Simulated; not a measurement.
**KCl: stiffness from a series of strains**

```
CELL_PARAMETERS angstrom
0.00000 3.15610 3.15610
3.15610 0.00000 3.15610
3.15610 3.15610 0.00000
ATOMIC_POSITIONS crystal
K 0.00000 0.00000 0.00000
Cl 0.50000 0.50000 0.50000
```

Atoms are numbered in the order listed.

The cell is a measured one (Crystallography Open Database entry 9003114); the temperature and pressure of the measurement aren't taken into account, and nothing was relaxed.

Method: DFT, LDA, all-electron LAPW, scalar-relativistic.

Settings: a Γ-centred 7×7×7 k mesh, Fermi–Dirac smearing of 0.03 eV, basis error target 1 meV/atom, no spin polarisation.

The strain is applied along the Cartesian axes of the cell as listed (γ is the engineering shear, twice εxy = εyz = εzx). Fractional coordinates are held (clamped ions).

σ is the change of stress from the unstrained cell, whose pressure is -2.08 GPa (positive in compression); in σ tension is positive, so slopes are stress–strain coefficients at that pressure.

Only quantities that a quadratic follows smoothly over the whole series are listed; rougher ones are left out.

```
      γ  σxy (GPa)
-0.0300      -0.21
-0.0200      -0.14
 0.0000       0.00
 0.0100       0.08
 0.0200       0.15
 0.0300       0.24
```

Fit the series and read off the stiffness at zero strain.

Least-squares fits y = p0 + p1 x + p2 x² to the rows give σxy (GPa): p1 = 7.44, p2 = 15. So C44 (clamped ions) = 7 GPa.

One run, at γ = -0.0100, is withheld. Predict its row.

The fits give -0.07; the run gave -0.07.

Time and hardware: 7 timed runs behind this (inputs of 2 atoms) took 3.5 to 8.2 s of wall time each (median 7 s), on one thread of Arm Neoverse V1 or Intel Xeon 6975P-C (Granite Rapids). Launch command: `dft run input.yaml --threads 1 --pin off --max-ram 3072MiB --backend cpu --events-out ev --progress --plain --runs-dir out`. The hosts were shared, so the times are rough. The program was a development build.
